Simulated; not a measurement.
## SO₂: rigid cleavage

These are results of DFT PBE+D3(BJ), scalar-relativistic, plane waves, PAW, not measurements. Settings: plane waves to 420 eV, k-mesh 5×5×2 (Γ-centred), Gaussian smearing 0.05 eV. No spin polarisation. Energies are free energies at this smearing, counted from the undisturbed cell; pressure is positive in compression.

Reference structure (relaxed at this level):

```xyz
12
Lattice="0.0000 -2.9550 -3.0902 0.0000 2.9550 -3.0902 12.1943 0.0000 0.0000" Properties=species:S:1:pos:R:3 pbc="T T T"
S    10.6700    0.0000   -0.0228
S     4.5729    0.0000   -0.0228
S     1.5243    0.0000   -3.1130
S     7.6215    0.0000   -3.1130
O    11.5159   -2.0471   -2.3496
O     5.4187   -2.0471   -2.3496
O     3.7270    2.0471   -2.3496
O     9.8242    2.0471   -2.3496
O     0.6784    0.9078   -2.3496
O     6.7756    0.9078   -2.3496
O     2.3701   -0.9078   -2.3496
O     8.4673   -0.9078   -2.3496
```

The cut lies on the cell's a–b face, a (1 0 0) plane (indices in the standard cell, whose axes needn't be the Cartesian ones shown) of area 18.26 Å², between layers 1.36 Å apart. Vector c is lengthened by d along the normal with the atoms' Cartesian places fixed: one unrelaxed cut a cell.

```tsv
d (Å)	energy (J/m²)
-0.30	0.03
-0.15	0.01
0.00	0.00
0.25	0.01
0.50	0.04
0.75	0.06
1.00	0.09
1.50	0.14
2.00	0.17
3.00	0.20
4.50	0.21
6.00	0.22
```

Q: Predict the traction dE/dd (GPa) at each point.

A:
| d (Å) | traction dE/dd (GPa) |
| --- | --- |
| -0.30 | -2.3 |
| -0.15 | -0.9 |
| 0.00 | 0.0 |
| 0.25 | 0.8 |
| 0.50 | 1.1 |
| 0.75 | 1.1 |
| 1.00 | 1.0 |
| 1.50 | 0.8 |
| 2.00 | 0.5 |
| 3.00 | 0.2 |
| 4.50 | 0.1 |
| 6.00 | 0.0 |

Cost: 12 runs of about 6.1 core-minutes in all, on Arm Neoverse V1 (shared hosts).